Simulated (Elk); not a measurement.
Density of states of CrSe2

```xyz
3
Lattice="2.9962 -1.7289 0.0000 2.9962 1.7289 0.0000 -0.9537 0.0000 11.7376" Properties=species:S:1:pos:R:3 pbc="T T T"
Cr    0.0000    0.0000    0.0000
Se    3.9939    0.0000    1.4912
Se    1.0447    0.0000   10.2464
```

The conventional cell has a = 5.992 Å, b = 3.458 Å, c = 11.776 Å, α = 90.00°, β = 94.65°, γ = 90.00°. Cr (atom 1) has 6 Se at 2.49 Å as nearest neighbours. Around Se (atom 2) lie 3 Cr at 2.49 Å.

The cell is the one relaxed in the Materials Project (mp-1061769), not relaxed further here; entries there can be hypothetical.

Runs of this kind can end on a higher state of the open shell or of the magnetic order, so this needn't be the ground state of the method.

Method: Elk 11.2.3 with local patches, DFT, PBE, all-electron APW+lo, Dirac cores, scalar-relativistic bands.

Settings: a Γ-centred 10×10×3 k mesh, Fermi–Dirac smearing of 0.0272 eV, R·Kmax = 8 on the mean sphere radius, lmax = 10, spin-polarised from start moments Cr1 up, ending with a cell moment of 2.16 μB; no run of a second program bears this one out, and levels, gaps and moments can depend on Elk's basis and start.

States per eV and cell, averaged over 0.6 eV, from -5.5 to 3.5 eV, with energies (bin centres) from the Fermi level; empty bins are left out. The partial columns, the largest 5 alone, are parts inside the muffin-tin spheres by angular momentum, or the part between the spheres (interstitial), summed over atoms of an element and both spins.

| E (eV) | spin-up | spin-down | Cr d | interstitial | Se p | Cr p | Se s |
| --- | --- | --- | --- | --- | --- | --- | --- |
| -5.3 | 0.18 | 0.05 | 0.02 | 0.12 | 0.07 | 0.00 | 0.00 |
| -4.8 | 0.73 | 0.51 | 0.11 | 0.63 | 0.41 | 0.01 | 0.02 |
| -4.2 | 1.74 | 1.49 | 0.27 | 1.61 | 1.12 | 0.06 | 0.07 |
| -3.6 | 0.88 | 1.08 | 0.25 | 0.91 | 0.68 | 0.03 | 0.04 |
| -3.0 | 1.80 | 0.85 | 0.69 | 1.03 | 0.85 | 0.04 | 0.02 |
| -2.4 | 1.95 | 1.73 | 1.03 | 1.29 | 1.25 | 0.04 | 0.03 |
| -1.9 | 1.56 | 2.19 | 0.94 | 1.30 | 1.37 | 0.05 | 0.04 |
| -1.3 | 1.51 | 1.38 | 0.84 | 0.94 | 1.00 | 0.05 | 0.03 |
| -0.7 | 2.09 | 0.78 | 1.19 | 0.78 | 0.80 | 0.04 | 0.02 |
| -0.1 | 2.06 | 0.25 | 1.39 | 0.43 | 0.44 | 0.02 | 0.00 |
| 0.5 | 0.90 | 0.12 | 0.38 | 0.25 | 0.36 | 0.02 | 0.00 |
| 1.0 | 0.17 | 0.91 | 0.64 | 0.26 | 0.14 | 0.00 | 0.00 |
| 1.6 | 0.91 | 1.53 | 1.56 | 0.51 | 0.30 | 0.01 | 0.02 |
| 2.2 | 1.66 | 2.51 | 2.75 | 0.73 | 0.59 | 0.01 | 0.03 |
| 2.8 | 0.87 | 1.62 | 1.44 | 0.50 | 0.48 | 0.00 | 0.03 |
| 3.3 | 0.02 | 1.88 | 1.14 | 0.33 | 0.37 | 0.00 | 0.02 |

Task: Which of the resolved shells contributes most within 0.3 eV of the Fermi level?

Result: Cr d, with 56 % of all states there; Se p follows with 22 %.

Task: Where is the centre of the filled Cr d states between -15 eV and the top of the filled states?

Result: -1.87 eV from the Fermi level.

Run time: the Elk run behind this (3 atoms in its input) took 16 min of wall time on one thread (processor not recorded).
